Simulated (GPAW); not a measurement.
# Cr3As (Fm-3m) in GPAW: further runs

One crystal, Cr3As, is run at these levels: PBEsol, PBEsol+U; tasks: band structure.

Program: GPAW 26.7.0. These are calculated values, not measurements. Logs are shortened: lines on timing, memory, paths and dates and some standing lists are left out, and cuts for length are marked. The log counts tension as positive stress, the text compression.

## 1. Starting point

Symmetry: Fm-3m, No. 225, cubic system. The conventional cell has a = 5.775 Å, b = 5.775 Å, c = 5.775 Å, α = 90.00°, β = 90.00°, γ = 90.00°. Around As (site symmetry m-3m) lie 8 Cr at 2.50 Å. Cr (site symmetry m-3m) has 8 Cr at 2.50 Å as nearest neighbours. Around Cr (site symmetry -43m) lie 4 As at 2.50 Å and 4 Cr at 2.50 Å.

The cell comes from a database or a generator and needn't be the stable form of this composition.

## 2. Band structure, PBEsol, collinear spin, ferromagnetic start

Input file run.py:

```python
from ase import Atoms
from ase.dft.bandgap import bandgap
from ase.io import write
from ase.units import GPa
from gpaw import GPAW, PW, setup_paths

setup_paths.insert(0, '.')

atoms = Atoms(['As', 'Cr', 'Cr', 'Cr'],
              cell=[[0.0, 2.88728, 2.88728],
                    [2.88728, 0.0, 2.88728],
                    [2.88728, 2.88728, 0.0]],
              scaled_positions=[[0.0, 0.0, 0.0],
                                [0.5, 0.5, 0.5],
                                [0.75, 0.75, 0.75],
                                [0.25, 0.25, 0.25]],
              pbc=True)
atoms.set_initial_magnetic_moments([0.0, 3.0, 3.0, 3.0])

calc = GPAW(mode=PW(600),
            xc='PBEsol',
            kpts={'size': (8, 8, 8), 'gamma': True},
            occupations={'name': 'fermi-dirac', 'width': 0.05},
            nbands=27,
            convergence={'density': 1e-05, 'energy': 1e-05},
            maxiter=150,
            txt='gpaw.txt')
atoms.calc = calc
energy = atoms.get_potential_energy()
forces = atoms.get_forces()
stress = atoms.get_stress()
calc.write('gs.gpw')
write('result.traj', atoms)
print(f'Energy: {energy:.6f} eV')
print('Forces (eV/A):')
print(forces.round(4))
print('Stress (GPa):', (stress / GPa).round(3))
print('Moments:', calc.get_magnetic_moments().round(3))
print('Fermi level:', round(calc.get_fermi_level(), 4), 'eV')
print(f'Gap: {bandgap(calc)[0]:.4f} eV, direct: {bandgap(calc, direct=True)[0]:.4f} eV')

path = atoms.cell.bandpath('GXWKGLUWLK,UX', npoints=80, eps=1e-4)
bs_calc = calc.fixed_density(kpts=path, symmetry='off', nbands=40,
                             convergence={'bands': 'CBM+6.0', 'eigenstates': 1e-6}, txt='bands.txt')
bs = bs_calc.band_structure()
bs.write('bs.json')
print(f'Gap on the path: {bandgap(bs_calc)[0]:.4f} eV')
```

Potentials or basis: PAW data sets generated in the run's folder for this functional, pw.

Command:

```
gpaw-setup -f PBEsol As Cr
OMP_NUM_THREADS=1 python run.py
```

gpaw.txt:

```text
__  _  _
 | _ |_)|_||  |
 |__||  | ||/\| - 26.7.0

Input parameters:
  mode=PW(ecut=600.0),
  convergence={'density': 1e-05, 'energy': 1e-05},
  kpts=MonkhorstPack(size=(8, 8, 8), gamma=True),
  maxiter=150,
  nbands=27,
  occupations=Occupations(name='fermi-dirac', width=0.05),
  xc=XC(name='PBEsol')

Diagonalizing LCAO Hamiltonian
Converting LCAO to pw mode

                    Cr

                Cr

           Cr

       As

Atoms  # Å, Bohr magnetons
|   | symbol |        x |        y |        z |    initial magnetic moments |
|---|--------|----------|----------|----------|-----------------------------|
| 0 |     As | 0.000000 | 0.000000 | 0.000000 | ( 0.0000,  0.0000,  0.0000) |
| 1 |     Cr | 2.887280 | 2.887280 | 2.887280 | ( 0.0000,  0.0000,  3.0000) |
| 2 |     Cr | 4.330920 | 4.330920 | 4.330920 | ( 0.0000,  0.0000,  3.0000) |
| 3 |     Cr | 1.443640 | 1.443640 | 1.443640 | ( 0.0000,  0.0000,  3.0000) |

Unit cell  # Å
| periodic |        x |        y |        z |  lengths |    angles |
|----------|----------|----------|----------|----------|-----------|
|      yes | 0.000000 | 2.887280 | 2.887280 | 4.083231 | 60.000000 |
|      yes | 2.887280 | 0.000000 | 2.887280 | 4.083231 | 60.000000 |
|      yes | 2.887280 | 2.887280 | 0.000000 | 4.083231 | 60.000000 |

Number of symmetries: 48
Symmetry operations  # r_c * U_cc + t_c -> r_c
|    | kind |            matrix            |
|----|------|------------------------------|
|  0 |  σ   |  1, 0, 0,  1, 0,-1,  1,-1, 0 |
|  1 |  C2  |  1, 0, 0,  1,-1, 0,  1, 0,-1 |
|  2 |  E   |  1, 0, 0,  0, 1, 0,  0, 0, 1 |
|  3 |  σ   |  1, 0, 0,  0, 0, 1,  0, 1, 0 |
|  4 |  C4  |  1, 0,-1,  1, 0, 0,  1,-1, 0 |
|  5 |  S6  |  1, 0,-1,  1,-1, 0,  1, 0, 0 |
|  6 |  σ   |  1, 0,-1,  0, 1,-1,  0, 0,-1 |
|  7 |  C3  |  1, 0,-1,  0, 0,-1,  0, 1,-1 |
|  8 |  S6  |  1,-1, 0,  1, 0, 0,  1, 0,-1 |
|  9 |  C4  |  1,-1, 0,  1, 0,-1,  1, 0, 0 |
| 10 |  C3  |  1,-1, 0,  0,-1, 1,  0,-1, 0 |
| 11 |  σ   |  1,-1, 0,  0,-1, 0,  0,-1, 1 |
| 12 |  σ   |  0, 1, 0,  1, 0, 0,  0, 0, 1 |
| 13 |  C4  |  0, 1, 0,  0, 1,-1, -1, 1, 0 |
| 14 |  C3  |  0, 1, 0,  0, 0, 1,  1, 0, 0 |
| 15 |  S6  |  0, 1, 0, -1, 1, 0,  0, 1,-1 |
| 16 |  C2  |  0, 1,-1,  1, 0,-1,  0, 0,-1 |
| 17 |  σ   |  0, 1,-1,  0, 1, 0, -1, 1, 0 |
| 18 |  S4  |  0, 1,-1,  0, 0,-1,  1, 0,-1 |
| 19 |  C4  |  0, 1,-1, -1, 1, 0,  0, 1, 0 |
| 20 |  C3  |  0, 0, 1,  1, 0, 0,  0, 1, 0 |
| 21 |  σ   |  0, 0, 1,  0, 1, 0,  1, 0, 0 |
| 22 |  S6  |  0, 0, 1,  0,-1, 1, -1, 0, 1 |
| 23 |  C4  |  0, 0, 1, -1, 0, 1,  0,-1, 1 |
| 24 |  S4  |  0, 0,-1,  1, 0,-1,  0, 1,-1 |
| 25 |  C3  |  0, 0,-1,  0, 1,-1,  1, 0,-1 |
| 26 |  C2  |  0, 0,-1,  0,-1, 0, -1, 0, 0 |
| 27 |  S6  |  0, 0,-1, -1, 0, 0,  0,-1, 0 |
| 28 |  S4  |  0,-1, 1,  1,-1, 0,  0,-1, 0 |
| 29 |  C4  |  0,-1, 1,  0, 0, 1, -1, 0, 1 |
| 30 |  C2  |  0,-1, 1,  0,-1, 0,  1,-1, 0 |
| 31 |  σ   |  0,-1, 1, -1, 0, 1,  0, 0, 1 |
| 32 |  C3  |  0,-1, 0,  1,-1, 0,  0,-1, 1 |
| 33 |  S6  |  0,-1, 0,  0, 0,-1, -1, 0, 0 |
| 34 |  S4  |  0,-1, 0,  0,-1, 1,  1,-1, 0 |
| 35 |  C2  |  0,-1, 0, -1, 0, 0,  0, 0,-1 |
| 36 |  C2  | -1, 1, 0,  0, 1, 0,  0, 1,-1 |
| 37 |  S6  | -1, 1, 0,  0, 1,-1,  0, 1, 0 |
| 38 |  S4  | -1, 1, 0, -1, 0, 1, -1, 0, 0 |
| 39 |  C3  | -1, 1, 0, -1, 0, 0, -1, 0, 1 |
| 40 |  S6  | -1, 0, 1,  0, 0, 1,  0,-1, 1 |
| 41 |  C2  | -1, 0, 1,  0,-1, 1,  0, 0, 1 |
| 42 |  C3  | -1, 0, 1, -1, 1, 0, -1, 0, 0 |
| 43 |  S4  | -1, 0, 1, -1, 0, 0, -1, 1, 0 |
| 44 |  C2  | -1, 0, 0,  0, 0,-1,  0,-1, 0 |
| 45 |  i   | -1, 0, 0,  0,-1, 0,  0, 0,-1 |
| 46 |  σ   | -1, 0, 0, -1, 1, 0, -1, 0, 1 |
| 47 |  C2  | -1, 0, 0, -1, 0, 1, -1, 1, 0 |

BZ-sampling:
  Number of BZ points: 512
  Number of IBZ points: 29

  Monkhorst-Pack size: [8, 8, 8]
  Monkhorst-Pack shift: [0.0625, 0.0625, 0.0625]

K-points  # in reciprocal-cell coordinates
|     |                                coordinates |     weight |
|-----|--------------------------------------------|------------|
|   0 | (  0.00000000,   0.00000000,   0.00000000) | 0.00195312 |
|   1 | (  0.12500000,   0.12500000,   0.00000000) | 0.01171875 |
|   2 | (  0.12500000,   0.12500000,   0.12500000) | 0.01562500 |
|   3 | (  0.25000000,   0.12500000,   0.12500000) | 0.02343750 |
|   4 | (  0.25000000,   0.25000000,   0.00000000) | 0.01171875 |
|   5 | (  0.25000000,   0.25000000,   0.12500000) | 0.04687500 |
|   6 | (  0.25000000,   0.25000000,   0.25000000) | 0.01562500 |
|   7 | (  0.37500000,   0.25000000,  -0.37500000) | 0.04687500 |
|   8 | (  0.37500000,   0.25000000,   0.12500000) | 0.04687500 |
|   9 | (  0.37500000,   0.25000000,   0.25000000) | 0.04687500 |
| ... |                                            |            |
|  28 | (  0.50000000,   0.50000000,   0.50000000) | 0.00781250 |

Plane wave coefficients: 1639
Cutoff: 600.0 eV

Spin-components: 2 (collinear spins)
Bands:           27
Projectors:      23
Spin-degeneracy: 1
Datatype:        complex128

Parallelization:
  kpt:    1
  domain: 1
  band:   1

Density:
  Valence electrons: 23.0
  Components: 2
  Grid points: [24 24 24]
  Charge: 0.0  # |e|

Potential:
  Grid points: [24 24 24]

species:
  As:
    name:    Arsenic
    Z:       33.0
    valence: 5
    core:    28
    charge:  0.0  # [|e|]
    compensation charges:
      type: gauss
      rc: 0.33  # [Å]
      lmax: 2
    cutoffs:
      filter: 1.87  # [Å]
      core: 2.96  # [Å]
    projectors
    | kind |    occ | energy [eV] | rcut [Å] |
    |------|--------|-------------|----------|
    |   4s |  2.000 |     -14.495 |    1.058 |
    |   4p |  3.000 |      -5.197 |    1.058 |
    |    s |        |      12.716 |    1.058 |
    |    p |        |      22.014 |    1.058 |
    |    d |        |       0.000 |    1.058 |

    Using partial waves for As as LCAO basis

  Cr:
    name:    Chromium
    Z:       24.0
    valence: 6
    core:    18
    charge:  0.0  # [|e|]
    compensation charges:
      type: gauss
      rc: 0.35  # [Å]
      lmax: 2
    cutoffs:
      filter: 2.14  # [Å]
      core: 3.04  # [Å]
    projectors
    | kind |    occ | energy [eV] | rcut [Å] |
    |------|--------|-------------|----------|
    |   4s |  1.000 |      -4.015 |    1.164 |
    |   4p |  0.000 |      -0.955 |    1.217 |
    |   3d |  5.000 |      -2.928 |    1.111 |
    |    s |        |      23.196 |    1.164 |
    |    p |        |      26.257 |    1.217 |
    |    d |        |      24.283 |    1.111 |

    Using partial waves for Cr as LCAO basis

Reference energy: -147118.815412  # eV

eigensolver:
  PPCG
  Converge bands: occupied
  niter=2

density mixing:
  MSR1-Mixer
  Pratt-step length: 0.05
  Maximum mixing coefficient: 0.75
  Old densities: 10
  SVD Regularization: 0.005
  Good broyden scale: 1.0
  Trust region scale: 1.0
  Backstep threshold: 4.0
  History deletion threshold: 6.0
  Fourier metric: weight=20.0, sigma=0.015

occupation numbers:
  Fermi-Dirac:
    width: 0.0500  # eV

poisson solver:
  ecut: 4800.0  # eV

xc functional:
  name: PBEsol with 2 nearest neighbor stencil

convergence criteria:
- Maximum integral of absolute [dens]ity change: 1e-05 electrons / valence electron
- Maximum [total energy] change in last 3 cyles: 1e-05 eV / valence electron
- Maximum integral of absolute [eigenst]ate change: 4e-08 eV^2 / valence electron
maximum number of iterations: 150

SCF iterations
|iter     | |      energy | eigst |  dens |  magmom |
|---------|-|-------------|-------|-------|---------|
|iter:   1| |  -34.018641 | -0.08 |       |  +8.9800|
|iter:   2| |  -33.718591 | -1.74 | -0.58 |  +8.7841|
|iter:   3| |  -33.905649 | -1.78 | -0.59 |  +7.8286|
|iter:   4| |  -34.383545 | -1.96 | -0.66 |  +6.2006|
|iter:   5| |  -34.894906 | -1.87 | -0.78 |  +4.1887|
|iter:   6| |  -34.939989 | -2.52 | -1.04 |  +2.7795|
|iter:   7| |  -34.999599 | -2.81 | -1.31 |  +1.6250|
|iter:   8| |  -35.020575 | -3.21 | -1.64 |  +1.1782|
|iter:   9| |  -35.038968 | -3.07 | -1.81 |  +1.2015|
|iter:  10| |  -35.040766 | -3.86 | -2.21 |  +1.0482|
[... 127 further cycles ...]
|iter: 138| |  -35.039452 | -2.93 | -1.34 |  +1.0113|
|iter: 139| |  -35.037433 | -4.34 | -2.30 |  +1.0109|
|iter: 140| |  -35.037622 | -5.13 | -2.55 |  +0.9542|
|iter: 141| |  -35.037560c| -4.49 | -2.71 |  +0.8312|
|iter: 142| |  -35.037447c| -4.95 | -3.01 |  +0.7724|
|iter: 143| |  -35.037429c| -5.17 | -3.09 |  +0.7794|
|iter: 144| |  -35.037473c| -6.40 | -3.71 |  +0.7835|
|iter: 145| |  -35.037492c| -6.93 | -4.02 |  +0.7855|
|iter: 146| |  -35.037488c| -7.63c| -4.34 |  +0.7848|
|iter: 147| |  -35.037487c| -8.14c| -5.03c|  +0.7849|

Converged in 147 steps
Energy contributions relative to reference atoms: (reference = -147118.815412)

Energy contributions:
  Kinetic:         -27.236433
  Coulomb:          15.418766
  Zero:              0.617810
  External:          0.000000
  Xc:              -23.814338
  Entropy:          -0.046586
  Spinorbit:         0.000000
  ----------------------------
  Free energy:     -35.060780
  Extrapolated:    -35.037487

dipole moment: (-19.015727, -19.015727, -19.015727)  # |e|*Ang

Total magnetic moment: (0.000000, 0.000000, 0.784937)

Local magnetic moments
|        x |        y |         z |
|----------|----------|-----------|
| 0.000000 | 0.000000 | -0.004527 |  # As   0
| 0.000000 | 0.000000 | -0.032418 |  # Cr   1
| 0.000000 | 0.000000 |  0.371554 |  # Cr   2
| 0.000000 | 0.000000 |  0.371554 |  # Cr   3

Fermi level: 11.985
Eigenvalues  # (at kpt = [0.000, 0.000, 0.000])
| band index |      eig [eV] | occ [0-1] |      eig [eV] | occ [0-1] |
|------------|---------------|-----------|---------------|-----------|
|          0 |        -1.863 |     1.000 |        -1.831 |     1.000 |
|          1 |         6.977 |     1.000 |         7.132 |     1.000 |
|          2 |         6.977 |     1.000 |         7.132 |     1.000 |
|          3 |         6.977 |     1.000 |         7.132 |     1.000 |
|          4 |         8.278 |     1.000 |         8.417 |     1.000 |
|          5 |         8.278 |     1.000 |         8.417 |     1.000 |
[... 9 lines left out ...]
|         15 |        13.404 |     0.000 |        13.675 |     0.000 |
|         16 |        13.404 |     0.000 |        13.675 |     0.000 |
|        ... |               |           |               |           |
|         26 |        23.648 |     0.000 |        23.680 |     0.000 |

No gap
No difference between direct/indirect transitions

Forces  # eV/Ang
|        x |        y |        z |
|----------|----------|----------|
|  0.00000 |  0.00000 |  0.00000 |  # As   0
| -0.00000 | -0.00000 | -0.00000 |  # Cr   1
| -0.00000 | -0.00000 | -0.00000 |  # Cr   2
| -0.00000 | -0.00000 | -0.00000 |  # Cr   3

Stress tensor  # eV/Ang^3
|        x |         y |         z |
|----------|-----------|-----------|
| 0.047164 |  0.000000 |  0.000000 |
| 0.000000 |  0.047164 | -0.000000 |
| 0.000000 | -0.000000 |  0.047164 |

# Writing to gs.gpw (mode='')
```

Wall time 6.5 min (1 thread of AMD EPYC 9R45 (Zen 5), shared host); peak memory 0.45 GiB.

Results:

| Quantity | Value |
| --- | --- |
| Free energy | -35.0608 eV |
| Pressure | -7.6 GPa |
| Band gap along the path | none (metal or under the smearing width) |
| Net moment | 0.78 μB per cell |
| Site moments | As -0.00; Cr -0.03, +0.37 μB |

Levels at the corners of the path, in eV from the Fermi level:
Spin up:
```tsv
point	band 8	band 9	band 10	band 11	band 12	band 13	band 14	band 15	band 16	band 17
Γ	-1.88	-1.88	0.28	0.60	0.60	0.60	0.90	0.90	1.42	1.42
X	-2.09	-1.93	-0.97	-0.45	-0.45	-0.06	0.52	0.82	1.31	1.31
W	-1.91	-1.22	-1.22	-1.01	-0.13	0.09	0.21	0.64	0.64	1.60
K	-1.80	-1.40	-0.98	-0.87	-0.29	-0.08	0.03	0.89	1.37	1.48
Γ	-1.88	-1.88	0.28	0.60	0.60	0.60	0.90	0.90	1.42	1.42
L	-1.72	-1.72	-0.79	-0.73	-0.73	0.57	0.57	0.90	0.90	1.02
U	-1.80	-1.40	-0.98	-0.87	-0.29	-0.08	0.03	0.89	1.37	1.48
W	-1.91	-1.22	-1.22	-1.01	-0.13	0.09	0.21	0.64	0.64	1.60
L	-1.72	-1.72	-0.79	-0.73	-0.73	0.57	0.57	0.90	0.90	1.02
K	-1.80	-1.40	-0.98	-0.87	-0.29	-0.08	0.03	0.89	1.37	1.48
U	-1.80	-1.40	-0.98	-0.87	-0.29	-0.08	0.03	0.89	1.37	1.48
X	-2.09	-1.93	-0.97	-0.45	-0.45	-0.06	0.52	0.82	1.31	1.31
```
Spin down:
| point | band 8 | band 9 | band 10 | band 11 | band 12 | band 13 | band 14 | band 15 |
| --- | --- | --- | --- | --- | --- | --- | --- | --- |
| Γ | -1.88 | -1.88 | 0.32 | 0.98 | 0.98 | 0.98 | 1.04 | 1.04 |
| X | -1.96 | -1.71 | -0.90 | -0.11 | -0.11 | 0.01 | 0.91 | 0.95 |
| W | -1.81 | -0.94 | -0.94 | -0.82 | 0.26 | 0.27 | 0.33 | 0.78 |
| K | -1.69 | -1.17 | -0.75 | -0.62 | 0.06 | 0.07 | 0.14 | 1.03 |
| Γ | -1.88 | -1.88 | 0.32 | 0.98 | 0.98 | 0.98 | 1.04 | 1.04 |
| L | -1.51 | -1.51 | -0.52 | -0.40 | -0.40 | 0.68 | 0.68 | 1.07 |
| U | -1.69 | -1.17 | -0.75 | -0.62 | 0.06 | 0.07 | 0.14 | 1.03 |
| W | -1.81 | -0.94 | -0.94 | -0.82 | 0.26 | 0.27 | 0.33 | 0.78 |
| L | -1.51 | -1.51 | -0.52 | -0.40 | -0.40 | 0.68 | 0.68 | 1.07 |
| K | -1.69 | -1.17 | -0.75 | -0.62 | 0.06 | 0.07 | 0.14 | 1.03 |
| U | -1.69 | -1.17 | -0.75 | -0.62 | 0.06 | 0.07 | 0.14 | 1.03 |
| X | -1.96 | -1.71 | -0.90 | -0.11 | -0.11 | 0.01 | 0.91 | 0.95 |

(Continued in part 2 of 2.)
